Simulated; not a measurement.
Band edges of GaP (F-43m)

```
CELL_PARAMETERS angstrom
0.00000 2.69567 2.69567
2.69567 0.00000 2.69567
2.69567 2.69567 0.00000
ATOMIC_POSITIONS crystal
Ga 0.00000 0.00000 0.00000
P 0.75000 0.75000 0.75000
```

The conventional cell has a = 5.391 Å, b = 5.391 Å, c = 5.391 Å, α = 90.00°, β = 90.00°, γ = 90.00°. Ga (atom 1) has 4 P at 2.33 Å as nearest neighbours. P (atom 2) is surrounded by 4 Ga at 2.33 Å.

Unless marked otherwise, the numbers come from LDA, all-electron LAPW, scalar-relativistic. k mesh 8×8×8, fixed occupations, basis error target 1 meV/atom. The cell was relaxed by PAW under this functional.

Extrema are searched on a 12×12×12 mesh and refined by Newton steps; masses come from band slopes 0.005 Å⁻¹ away, 1/m* = (1/ħ²) d²E/dk², negative for holes (the finite step makes the lightest masses up to about 3 % heavy). k is in units of the reciprocal vectors.

Where are the band edges, and is the gap direct?

The valence maximum lies at Gamma (0.000, 0.000, 0.000) and the conduction minimum at (0.000, 0.429, 0.429), so the Kohn-Sham gap of 1.383 eV is indirect; the least direct gap on the mesh is 1.877 eV. A further conduction extremum at L (0.000, 0.000, -0.500) lies 0.217 eV from the edge (4 equivalent points). A further conduction extremum at Gamma (0.000, 0.000, 0.000) lies 0.495 eV from the edge (1 equivalent point).

What are the electron masses at the edge?

The principal masses are 0.221, 0.221, 1.11 mₑ. One valley has a density-of-states mass (m₁m₂m₃)^(1/3) = 0.379; 6 valleys give N^(2/3) times that, 1.25; the direction-averaged conductivity mass 3/Σ(1/mᵢ) is 0.302 mₑ.

Several bands lie at or near the hole edge, or its surface isn't an ellipsoid. What are the masses by direction?

```
direction  branch from the edge  its level at the point (eV from the edge)    m*/mₑ
      100                     1                                      0.000   -0.357
      100                     2                                      0.000   -0.357
      100                     3                                      0.000    -0.11
      110                     1                                      0.000    -2.67
      110                     2                                      0.000   -0.357
      110                     3                                      0.000  -0.0871
      111                     1                                      0.000   -0.845
      111                     2                                      0.000   -0.845
      111                     3                                      0.000  -0.0814
     11-2                     1                                      0.000   -0.945
     11-2                     2                                      0.000   -0.502
     11-2                     3                                      0.000  -0.0862
```

Along the Cartesian direction 110 the conduction slope is 0.1033 eV·Å one step out. What is it four steps out, and what does that say?

0.4126 eV·Å, 3.994 times the first; a parabola would give 4, so the band is nearly parabolic here.

What electronic dielectric constant and refractive index follow from the same bands (independent particles)?

ε∞ = (11.44, 11.44, 11.44), so n ≈ √ε∞ = 3.38 (mean over directions) well under the gap and the normal reflectivity is ((n − 1)/(n + 1))² = 0.296. With the conductivity mass, a hydrogenic donor screened by ε∞ alone would bind by 13.6 eV × m*/ε∞² = 31 meV; static screening by the ions makes it shallower. Local fields, left out here, lower ε∞ by several per cent.

What gap does PAW give in the same cell?

1.382 eV, -1 meV from the LAPW value.

Cells strained by ±0.5 % (all lengths, zz alone, equal engineering shears γ in yz, zx, xy; ions relaxed) give deformation potentials. How do the edge levels move, in eV per unit strain against the centre of the top valence set?

```json
{"point": "Gamma", "k": "0.00 0.00 0.00", "side": "valence", "bands": "3", "level (eV)": "0.000", "d/dlnV": "0.00", "d/dε_zz": "0.00", "d/dγ": "0.00*", "split/ε_zz": "5.81", "split/γ": "12.21"}
{"point": "Gamma", "k": "0.00 0.00 0.00", "side": "conduction", "bands": "1", "level (eV)": "1.877", "d/dlnV": "-8.37", "d/dε_zz": "-8.37", "d/dγ": "-0.02*", "split/ε_zz": "–", "split/γ": "–"}
{"point": "general", "k": "0.00 0.43 0.43", "side": "valence", "bands": "2", "level (eV)": "-2.736", "d/dlnV": "3.52", "d/dε_zz": "1.19", "d/dγ": "0.00", "split/ε_zz": "0.91", "split/γ": "12.53"}
{"point": "general", "k": "0.00 0.43 0.43", "side": "conduction", "bands": "1", "level (eV)": "1.383", "d/dlnV": "1.80", "d/dε_zz": "-1.13", "d/dγ": "0.00", "split/ε_zz": "–", "split/γ": "–"}
{"point": "general", "k": "0.43 0.43 0.00", "side": "valence", "bands": "2", "level (eV)": "-2.736", "d/dlnV": "3.52", "d/dε_zz": "8.18", "d/dγ": "0.00", "split/ε_zz": "0.00", "split/γ": "12.53"}
{"point": "general", "k": "0.43 0.43 0.00", "side": "conduction", "bands": "1", "level (eV)": "1.383", "d/dlnV": "1.80", "d/dε_zz": "7.65", "d/dγ": "0.00", "split/ε_zz": "–", "split/γ": "–"}
{"point": "L", "k": "0.00 -0.50 0.00", "side": "valence", "bands": "2", "level (eV)": "-1.179", "d/dlnV": "1.53", "d/dε_zz": "1.53", "d/dγ": "-2.56", "split/ε_zz": "8.54", "split/γ": "6.72"}
{"point": "L", "k": "0.00 -0.50 0.00", "side": "conduction", "bands": "1", "level (eV)": "1.599", "d/dlnV": "-3.10", "d/dε_zz": "-3.10", "d/dγ": "-5.14", "split/ε_zz": "–", "split/γ": "–"}
{"point": "L", "k": "-0.50 -0.50 -0.50", "side": "valence", "bands": "2", "level (eV)": "-1.179", "d/dlnV": "1.53", "d/dε_zz": "1.53", "d/dγ": "7.67", "split/ε_zz": "8.54", "split/γ": "0.00"}
{"point": "L", "k": "-0.50 -0.50 -0.50", "side": "conduction", "bands": "1", "level (eV)": "1.599", "d/dlnV": "-3.10", "d/dε_zz": "-3.10", "d/dγ": "15.43", "split/ε_zz": "–", "split/γ": "–"}
{"point": "X", "k": "0.50 0.50 0.00", "side": "valence", "bands": "2", "level (eV)": "-2.824", "d/dlnV": "3.62", "d/dε_zz": "8.38", "d/dγ": "0.00*", "split/ε_zz": "0.00", "split/γ": "12.60"}
{"point": "X", "k": "0.50 0.50 0.00", "side": "conduction", "bands": "1", "level (eV)": "1.432", "d/dlnV": "2.08", "d/dε_zz": "6.87", "d/dγ": "0.01*", "split/ε_zz": "–", "split/γ": "–"}
{"point": "X", "k": "0.50 0.00 0.50", "side": "valence", "bands": "2", "level (eV)": "-2.824", "d/dlnV": "3.62", "d/dε_zz": "1.23", "d/dγ": "0.00*", "split/ε_zz": "0.70", "split/γ": "12.60"}
{"point": "X", "k": "0.50 0.00 0.50", "side": "conduction", "bands": "1", "level (eV)": "1.432", "d/dlnV": "2.08", "d/dε_zz": "-0.31", "d/dγ": "0.01*", "split/ε_zz": "–", "split/γ": "–"}
```

For the triplet at Γ the single level moves against the pair by 3bε_zz and by 3√3 d (γ/2), so b = -1.94 eV and d = -4.70 eV.

Sets with another level within 0.15 eV are left out, since it mixes in under strain; the reference set stays in any case. Entries marked * vanish by symmetry to first order; what they show is the residue of the finite step. These cells use a basis error target of 0.5 meV/atom.

Keep in mind: no spin-orbit coupling on heavy atoms; semilocal gaps are low, and what follows the gap (onsets, screening, light masses) shifts with it; without spin-orbit coupling, bands that meet at the valence top are not the light and heavy holes of experiment; the frozen-core PAW files of the compared runs were fitted under PBE, their cores solved anew for this functional.

Cost: 12 timed runs behind this (inputs of 2 atoms) took 4 to 60 s of wall time each (median 21 s), on one thread of Arm Neoverse V2. Among them: LDA band structure, 47 s. Launch command: `dft run input.yaml --threads 1 --pin off --max-ram 3072MiB --backend cpu --events-out ev --progress --plain --runs-dir out`. The hosts were shared with other jobs. The program was a development build.
